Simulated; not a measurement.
Runs of the program on VClO. The structure is orthorhombic, space group Pmmn (No. 59). The conventional cell has a = 3.300 Å, b = 3.780 Å, c = 7.910 Å, α = 90.00°, β = 90.00°, γ = 90.00°. V (site symmetry mm2) has 4 O at 1.97 to 2.08 Å as nearest neighbours. Around Cl (site symmetry mm2) lie 2 V at 2.36 Å. Around O (site symmetry mm2) lie 4 V at 1.97 to 2.08 Å.

```tsv
level	U	hubbard projectors	double counting	gap on the mesh (eV)	pressure (GPa)	moment (μB)	largest force (eV/Å)
PBEsol	-	-	-	none	-2.8	4.00	0.29
PBEsol+U	V d U = 6 eV	ortho-atomic (the default)	fll (the default)	3.02	4.0	4.00	0.38
PBEsol+U	V d U = 2 eV	ortho-atomic (the default)	fll (the default)	0.67	0.2	4.00	0.04
PBEsol+U	V d U = 4 eV	ortho-atomic (the default)	fll (the default)	1.96	2.1	4.00	0.21
PBEsol+U	V d U = 8 eV	ortho-atomic (the default)	fll (the default)	3.64	5.9	4.00	0.57
PBEsol+U	V d U = 1 eV	ortho-atomic (the default)	fll (the default)	none	(b)	4.00	0.19
PBEsol+U	V d U = 5 eV	ortho-atomic (the default)	fll (the default)	2.56	3.0	4.00	0.29
PBEsol+U	V d U = 3 eV	ortho-atomic (the default)	fll (the default)	(a)	1.1	4.00	0.12
```

Alike in all rows: task band structure; potentials or basis built-in PAW; spin collinear, ferromagnetic start; cell as given; k mesh 8 × 7 × 4; cutoff (eV) 420; smearing fermi-dirac 0.05 eV.

**Question.** Fill in the values left out.

**Answer.** (a) 1.33; (b) -1.3.

Caveats: the PAW data sets come from PBE, with cores solved anew for the run's functional, which leaves a small shift of forces and pressure; the magnetic or orbital state may not be the lowest (some runs); semilocal functionals often make such compounds metallic where correlation or magnetic order opens a gap, which also shifts bond lengths (some runs).

A k mesh can miss the band edges.

A gap of «none» marks a metal or a gap under the smearing width.

Wall times with 6 atoms in the input: PBEsol band structure, 88 s; PBEsol+U band structure (7 runs), 4.7 to 7.8 min each. They ran on 2 threads of Arm Neoverse N1. Launch command: `dft run input.yaml --threads 2 --pin off --max-ram 5632MiB --backend cpu --events-out ev --progress --plain --runs-dir out`. Each time covers all that its run computed. The hosts were shared with other jobs. The program was a development build.
